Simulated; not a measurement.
## CrBr2: the effect of functional

CrBr2:

```
CELL_PARAMETERS angstrom
3.69406 -1.80631 0.00000
3.69406 1.80631 0.00000
-0.71702 0.00000 6.37856
ATOMIC_POSITIONS crystal
Br 0.35423 0.35423 0.76677
Br 0.64577 0.64577 0.23323
Cr 0.00000 0.00000 0.00000
```

The cell is a database's computed one.

The cell isn't the ideal one: volume scaled by 0.96.

Alike in all runs:

- Program: an electronic-structure code
- Task: single point
- Potentials or basis: built-in PAW
- k mesh: 8 × 8 × 4
- Occupations: fermi-dirac, width 0.05 eV
- Spin: collinear spin, ferromagnetic start
- Starting moments: [0.0, 0.0, 3.0] μB

```tsv
functional	cutoff	gap on the mesh (eV)	pressure (GPa)	largest force (eV/Å)
LDA	420 eV (not typed: the program's choice for these potentials)	0.26	-2.9	0.31
PBEsol	420 eV (not typed: the program's choice for these potentials)	?	?	?
r2SCAN	500 eV (not typed: the program's choice for these potentials)	1.07	1.0	0.21
```

Task: What does the run with functional PBEsol give?

Result: gap on the mesh 0.40 eV; pressure -0.9 GPa; largest force 0.13 eV/Å.

Caveats: the PAW data sets come from PBE, with cores solved anew for the run's functional, which leaves a small shift of forces and pressure; this functional lacks dispersion, which binds the layers, so the pressure and a relaxed spacing across them are unreliable (some runs); the magnetic or orbital state may not be the lowest (some runs).

A k mesh can miss the band edges.

Runs at the PBE level aren't shown here.

Wall time of the runs with 3 atoms in the input: LDA single point, 12 s; PBEsol single point, 17 s; r2SCAN single point, 42 s. They ran on 2 threads of AMD EPYC 7R43 (Zen 3). Launch command: `dft run input.yaml --threads 2 --pin off --max-ram 5632MiB --backend cpu --events-out ev --progress --plain --runs-dir out`. Each time covers all that its run computed. The hosts were shared, so the times are rough. The program was a development build.
